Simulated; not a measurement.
Crystal: SrMg2.

```
Sr Mg
1.0
     6.47656   -2.01400    0.00000
     6.47656    2.01400    0.00000
    -0.38789    0.00000    7.83120
Sr Mg
2 4
Cartesian
  11.6946 0.0000 3.1195
  8.2053 0.0000 5.6756
  3.5160 0.0000 0.6138
  7.9930 0.0000 1.8156
  4.6126 0.0000 5.8503
  12.4038 0.0000 7.7240
```

The cell comes from a database or a generator and needn't be the stable form of this composition.

```yaml
Program: an electronic-structure code
Task: single point
Functional: PBE
Potentials_or_basis: built-in PAW
Cutoff: "420 eV (not typed: the program's choice for these potentials)"
k_mesh: 7 × 7 × 4
Occupations: fermi-dirac, width 0.05 eV
Spin: no spin polarisation
```

On this cell: pressure 0.1 GPa; largest force 0.100 eV/Å; band gap on the k mesh none (metal or under the smearing width).

The same run follows on a disturbed copy (atoms moved at random, drawn with an rms of 0.05 Å):

```xyz
6
Lattice="6.4766 -2.0140 0.0000 6.4766 2.0140 0.0000 -0.3879 0.0000 7.8312" Properties=species:S:1:pos:R:3 pbc="T T T"
Sr   11.7198   -0.0116    3.1169
Sr    8.1721    0.0104    5.6579
Mg    3.5784   -0.0166    0.6518
Mg    8.0037    0.0156    1.8346
Mg    4.5898   -0.0453    5.8980
Mg   12.3920   -0.0011    7.7135
```

Q: What does the disturbed cell give?

A: The energy (extrapolated to zero smearing) moves by +2.0 meV/atom; pressure 0.2 GPa; largest force 0.193 eV/Å; band gap on the k mesh none (metal or under the smearing width).

Forces on the atoms (eV/Å):
```
Sr  -0.062 -0.011  0.182
Sr   0.025 -0.045 -0.014
Mg  -0.085  0.039 -0.080
Mg  -0.051 -0.041  0.003
Mg   0.078  0.097 -0.127
Mg   0.095 -0.038  0.036
```

Stress tensor (GPa, compression positive):
```
-0.41  0.02 -0.53
 0.02 -0.09 -0.01
-0.53 -0.01  0.98
```

Of two timed runs behind this (PBE single point; inputs of 6 atoms), the shorter needed 25 s of wall time and the longer 28 s, on 2 threads of Arm Neoverse V2. Launch command: `dft run input.yaml --threads 2 --pin off --max-ram 5120MiB --backend cpu --events-out ev --progress --plain --runs-dir out`. The hosts were shared, so the times are rough. The program was a development build.
